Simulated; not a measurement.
Point defect: O interstitial in BeTe

Method: DFT PBEsol, scalar-relativistic, plane waves, PAW. (420 eV cutoff, 2×2×2 k-mesh, shifted by half a step, Gaussian smearing of 0.01 eV, collinear spin in charge -1 alone)

Host crystal, relaxed:

```cif
data_structure
_symmetry_space_group_name_H-M 'P 1'
_symmetry_Int_Tables_number 1
_cell_length_a 3.9640
_cell_length_b 3.9640
_cell_length_c 3.9640
_cell_angle_alpha 60.000
_cell_angle_beta 60.000
_cell_angle_gamma 60.000
_cell_volume 44.04
loop_
_atom_site_label
_atom_site_type_symbol
_atom_site_fract_x
_atom_site_fract_y
_atom_site_fract_z
_atom_site_occupancy
Be1 Be 0.00000 0.00000 0.00000 1
Te1 Te 0.75000 0.75000 0.75000 1
```

Supercell of 32 atoms, rows in host cell vectors: -1 3 -1; -1 -1 -1; -1 -1 3. Atoms relax at the host's cell, keeping the symmetry that the supercell leaves at the site. The cell is small, so energies carry finite-size errors of tenths of an eV. The host's Kohn–Sham gap is 1.84 eV.

Spin-orbit coupling is left out, which matters for the bands and energies of heavy elements.

Defect: O interstitial, charge 0.

Command:

```bash
dft run input.yaml --threads 4 --pin off --max-ram 6144MiB --backend cpu --events-out ev --progress --plain --runs-dir out
```

The input:

```yaml
crystal:
  lattice:
    - [5.6059105147, -5.6059105147, 5.6059105147]
    - [-5.6059105147, -5.6059105147, -5.6059105147]
    - [5.6059105147, 5.6059105147, -5.6059105147]
  atoms:
    - { symbol: Be, position: [0.75, 0.25, 0.0] }
    - { symbol: Be, position: [0.0, 0.25, 0.75] }
    - { symbol: Be, position: [0.0, 0.0, 0.0] }
    - { symbol: Be, position: [0.25, 0.25, 0.5] }
    - { symbol: Be, position: [0.25, 0.0, 0.75] }
    - { symbol: Be, position: [0.25, 0.75, 0.0] }
    - { symbol: Be, position: [0.5, 0.25, 0.25] }
    - { symbol: Be, position: [0.5, 0.0, 0.5] }
    - { symbol: Be, position: [0.5, 0.75, 0.75] }
    - { symbol: Be, position: [0.5, 0.5, 0.0] }
    - { symbol: Be, position: [0.75, 0.0, 0.25] }
    - { symbol: Be, position: [0.75, 0.75, 0.5] }
    - { symbol: Be, position: [0.75, 0.5, 0.75] }
    - { symbol: Be, position: [0.0, 0.75, 0.25] }
    - { symbol: Be, position: [0.0, 0.5, 0.5] }
    - { symbol: Be, position: [0.25, 0.5, 0.25] }
    - { symbol: Te, position: [0.5, 0.0, 0.75] }
    - { symbol: Te, position: [0.75, 0.0, 0.5] }
    - { symbol: Te, position: [0.75, 0.75, 0.75] }
    - { symbol: Te, position: [0.0, 0.0, 0.25] }
    - { symbol: Te, position: [0.0, 0.75, 0.5] }
    - { symbol: Te, position: [0.0, 0.5, 0.75] }
    - { symbol: Te, position: [0.25, 0.0, 0.0] }
    - { symbol: Te, position: [0.25, 0.75, 0.25] }
    - { symbol: Te, position: [0.25, 0.5, 0.5] }
    - { symbol: Te, position: [0.25, 0.25, 0.75] }
    - { symbol: Te, position: [0.5, 0.75, 0.0] }
    - { symbol: Te, position: [0.5, 0.5, 0.25] }
    - { symbol: Te, position: [0.5, 0.25, 0.5] }
    - { symbol: Te, position: [0.75, 0.5, 0.0] }
    - { symbol: Te, position: [0.75, 0.25, 0.25] }
    - { symbol: Te, position: [0.0, 0.25, 0.0] }
    - { symbol: O, position: [0.0, 0.5, 0.0] }
  host:
    lattice:
      - [0.0, 2.8029552574, 2.8029552574]
      - [2.8029552574, 0.0, 2.8029552574]
      - [2.8029552574, 2.8029552574, 0.0]
    atoms:
      - { symbol: Be, position: [0.0, 0.0, 0.0] }
      - { symbol: Te, position: [0.75, 0.75, 0.75] }
basis:
  ecutwfc: 420
  xc_grid: 2
kpoints:
  mp_grid: { grid: [2, 2, 2], shift: [0.5, 0.5, 0.5] }
hamiltonian:
  xc: pbesol
scf:
  occupations: { method: gaussian, width: 0.01 }
output:
  forces: true
  stress: false
  eigenvalues: true
  charged_corrections:
    defect_position: [0.0, 0.5, 0.0]
    epsilon: [[8.5625, 0.0, 0.0], [0.0, 8.5625, 0.0], [0.0, 0.0, 8.5625]]
  write_density: true
  write_potential: true
  elf: true
  volumetric_format: npy
relax:
  adjacent_minimum: "off"
  f_tol: 0.025
  max_steps: 45
```

From the output:

```
Warning: RAYON_NUM_THREADS=4 ignored (pool sized by the plan → 4); use --threads N
Crystal: 33 atoms, lattice volume = 704.691 Å³
Basis set: ecut = 420 eV, 13811 PW (Γ), exchange–correlation on 144×144×144 points (8 copies of the dense FFT grid, shifted against one another)
Bands: 180, of which v1, the nominal top of the filled ones, is band 147 counted from 1 (146 counted from 0)
Symmetry: 24 space group operations
Space group: I-43m (ITA 217), of the structure as read, at distance tolerance 8.9e-5 Å
k-points: 2 of 8 (time reversal used)
relax step   1: F+E_penalty+E_count = -112436.21846341 eV  Δ(F+E_penalty+E_count) = +0.000e0 eV  max|allowed force component| = 1.771e-1 eV/Å  Δτ_max = 0.0000 Å
relax step   2: F+E_penalty+E_count = -112436.25179768 eV  Δ(F+E_penalty+E_count) = -3.333e-2 eV  max|allowed force component| = 9.640e-2 eV/Å  Δτ_max = 0.1072 Å
relax step   3: F+E_penalty+E_count = -112436.27461537 eV  Δ(F+E_penalty+E_count) = -2.282e-2 eV  max|allowed force component| = 1.127e-2 eV/Å  Δτ_max = 0.0393 Å
SCF converged after 6 iterations
Free energy (F): -112436.274615 eV
E sigma→0 (E₀):  -112436.270759 eV
Fermi energy:    7.815441 eV
```

The relaxation gained 0.06 eV in 3 steps. The run took 44 s on 4 threads of Arm Neoverse V1 (shared host), peak memory 1.5 GiB.